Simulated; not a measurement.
## LiO: the effect of exact exchange

LiO:

```
CELL_PARAMETERS angstrom
2.53812 0.00000 0.00000
0.00000 2.53812 0.00000
0.00000 0.00000 2.53812
ATOMIC_POSITIONS crystal
O 0.00000 0.00000 0.00000
Li 0.50000 0.50000 0.50000
```

The cell comes from a database or a generator and needn't be the stable form of this composition.

Alike in all runs:

- Program: an electronic-structure code
- Task: single point
- Functional: HSE(alpha, omega)
- Potentials or basis: all-electron PAW datasets made for the crystal
- Cutoff: 340 eV (chosen from the basis error)
- k mesh: 5 × 5 × 5
- Occupations: fermi-dirac, width 0.05 eV
- Spin: no spin polarisation

| exact exchange | pressure (GPa) |
| --- | --- |
| 0.05 | -6.7 |
| 0.1 | -7.6 |
| 0.15 | -8.5 |
| 0.2 | -9.3 |
| 0.25 | -10.2 |
| 0.3 | -11.1 |
| 0.4 | -12.9 |
| 0.5 | ? |

What does the run with exact exchange 0.5 give?

Pressure -14.6 GPa.

Worked out: A straight line through the other rows of the pressure, of slope -17.6 GPa per unit of exact exchange, extrapolates to -14.6 GPa, against the run's -14.6.

Caveats: all runs use coarse meshes; the k mesh is thin for a metal, which can move the energy by tens of meV per atom; an odd number of electrons without spin polarisation forces a metal; a magnetic or distorted state may lie lower.

Runs at the PBE level aren't shown here.

Time and hardware: 8 timed runs behind this (HSE(alpha single point; inputs of 2 atoms) took 12 to 15 s of wall time each (median 13 s), on one thread of Arm Neoverse V1. Launch command: `dft run input.yaml --threads 1 --pin off --max-ram 3072MiB --backend cpu --events-out ev --progress --plain --runs-dir out`. The hosts were shared, and the program was a development build.
